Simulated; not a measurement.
**SnAu: symmetry broken, then relaxed**

Level of theory: DFT PBEsol, scalar-relativistic, plane waves, PAW. Cutoff 420 eV, Γ-centred 8×8×8 k-points, Gaussian smearing of 0.15 eV. Spin–orbit coupling is left out, which can shift energies with elements as heavy as these. No spin polarisation. Energies are free energies at this smearing, counted from the undisturbed cell; pressure is positive in compression.

Zero of the scan (relaxed at this level; it needn't be the usual structure):

```
CELL_PARAMETERS angstrom
4.33512 0.00000 0.00000
2.16756 -3.75433 -5.55288
2.16756 3.75433 -5.55288
ATOMIC_POSITIONS crystal
Sn 0.12500 0.54167 0.20833
Sn 0.62500 0.04167 0.70833
Sn 0.87500 0.45833 0.79167
Sn 0.37500 0.95833 0.29167
Au 0.00000 0.00000 0.00000
Au 0.50000 0.50000 0.50000
Au 0.25000 0.75000 0.75000
Au 0.75000 0.25000 0.25000
```

The atoms are displaced (Å, in the unstrained cell):

| atom | ux | uy | uz |
| --- | --- | --- | --- |
| Sn1 | -0.055 | -0.142 | -0.104 |
| Sn2 | -0.017 | -0.018 | 0.038 |
| Sn3 | -0.046 | -0.057 | -0.195 |
| Sn4 | 0.103 | 0.253 | 0.177 |
| Au5 | -0.062 | -0.045 | 0.145 |
| Au6 | -0.039 | -0.202 | -0.091 |
| Au7 | 0.127 | 0.058 | 0.076 |
| Au8 | -0.011 | 0.152 | -0.045 |

Cell and atoms are then relaxed.

Problem. Does the relaxation return to the undisturbed structure?

Solution. Yes (up to a choice of domain or origin): same space group and volume, and an energy 0.0 meV/atom from it. The disturbance itself cost 194.1 meV/atom. The final space group reads P6_3/mmc (tolerance 0.05 Å) and the volume changes by -0.20 %.

Final structure:

```
CELL_PARAMETERS angstrom
4.32709 -0.00079 0.00009
2.16412 -3.75787 -5.54736
2.16275 3.75702 -5.54732
ATOMIC_POSITIONS crystal
Sn 0.12487 0.54196 0.20802
Sn 0.62500 0.04194 0.70802
Sn 0.87504 0.45807 0.79201
Sn 0.37513 0.95800 0.29191
Au 0.00014 0.00009 0.99993
Au 0.50006 0.50004 0.49997
Au 0.24994 0.74998 0.75004
Au 0.74982 0.24992 0.25010
```

The relaxation, step by step (energy from the first step; small jumps at an unchanged geometry come where the plane waves are selected anew for the new cell):

```csv
step,ΔE (meV/atom),largest force component (eV/Å),pressure (GPa)
1,0.0,5.146,5.21
2,-171.3,0.754,-0.49
3,-193.9,0.024,0.37
4,-194.1,0.005,0.03
5,-194.1,0.005,0.02
```

Frames along the relaxation (Å, eV/Å):

```xyz
8
Lattice="4.335 0.000 0.000 2.168 -3.754 -5.553 2.168 3.754 -5.553" Properties=species:S:1:pos:R:3:forces:R:3 pbc="T T T" step=1
Sn    2.113   -1.394   -4.269    0.157    1.258    0.747
Sn    4.318    2.485   -4.126    0.141   -0.065   -0.400
Sn    6.456    1.195   -7.136    1.193    1.371    0.994
Sn    4.438   -2.250   -6.764   -0.138   -5.146   -2.378
Au    2.105   -3.799   -5.408    0.174   -0.743   -1.535
Au    4.297   -0.202   -5.643   -0.536    4.019    3.287
Au    4.462    0.058   -8.254   -1.083   -0.203   -1.331
Au    4.324    0.152   -2.822    0.093   -0.491    0.616
8
Lattice="4.341 -0.001 0.004 2.166 -3.775 -5.569 2.165 3.783 -5.574" Properties=species:S:1:pos:R:3:forces:R:3 pbc="T T T" step=2
Sn    2.123   -1.319   -4.226    0.021    0.317    0.240
Sn    4.331    2.487   -4.175    0.035    0.090   -0.121
Sn    6.515    1.305   -7.091    0.186    0.074    0.381
Sn    4.400   -2.438   -6.857   -0.338   -0.754   -0.503
Au    2.121   -3.856   -5.532    0.210   -0.082   -0.327
Au    4.272   -0.115   -5.560   -0.009    0.732    0.209
Au    4.416    0.060   -8.333   -0.244   -0.158   -0.094
Au    4.337    0.123   -2.781    0.140   -0.218    0.215
8
Lattice="4.310 0.000 0.001 2.154 -3.750 -5.558 2.153 3.749 -5.557" Properties=species:S:1:pos:R:3:forces:R:3 pbc="T T T" step=3
Sn    2.149   -1.256   -4.166    0.009    0.006   -0.009
Sn    4.310    2.494   -4.167    0.002    0.004   -0.001
Sn    6.466    1.253   -6.948   -0.016   -0.008    0.001
Sn    4.308   -2.494   -6.944    0.001   -0.015   -0.005
Au    2.157   -3.759   -5.559   -0.006    0.024    0.008
Au    4.306   -0.005   -5.557    0.006    0.011    0.002
Au    4.311    0.004   -8.337    0.002   -0.012    0.001
Au    4.305    0.006   -2.778    0.002   -0.009    0.003
8
Lattice="4.327 -0.001 0.000 2.164 -3.758 -5.547 2.163 3.757 -5.547" Properties=species:S:1:pos:R:3:forces:R:3 pbc="T T T" step=4
Sn    2.163   -1.255   -4.160    0.000    0.005    0.000
Sn    4.326    2.502   -4.160   -0.001    0.004   -0.001
Sn    6.491    1.254   -6.935    0.000   -0.004    0.001
Sn    4.328   -2.504   -6.934    0.000   -0.004   -0.001
Au    2.165   -3.758   -5.547   -0.001    0.001    0.001
Au    4.327   -0.001   -5.547   -0.001    0.001    0.000
Au    4.327   -0.001   -8.321    0.001   -0.001    0.001
Au    4.326    0.000   -2.774    0.001   -0.001    0.000
8
Lattice="4.327 -0.001 0.000 2.164 -3.758 -5.547 2.163 3.757 -5.547" Properties=species:S:1:pos:R:3:forces:R:3 pbc="T T T" step=5
Sn    2.163   -1.255   -4.160    0.000    0.005    0.000
Sn    4.326    2.502   -4.160   -0.001    0.004   -0.001
Sn    6.491    1.254   -6.935    0.000   -0.004    0.001
Sn    4.328   -2.504   -6.934    0.000   -0.004   -0.001
Au    2.165   -3.758   -5.547   -0.001    0.001    0.001
Au    4.327   -0.001   -5.547   -0.001    0.001    0.000
Au    4.327   -0.001   -8.321    0.001   -0.001    0.001
Au    4.326    0.000   -2.774    0.001   -0.001    0.000
```

Cost: 3 runs of about 19 core-minutes in all, on Intel Xeon 6975P-C (Granite Rapids) (shared hosts).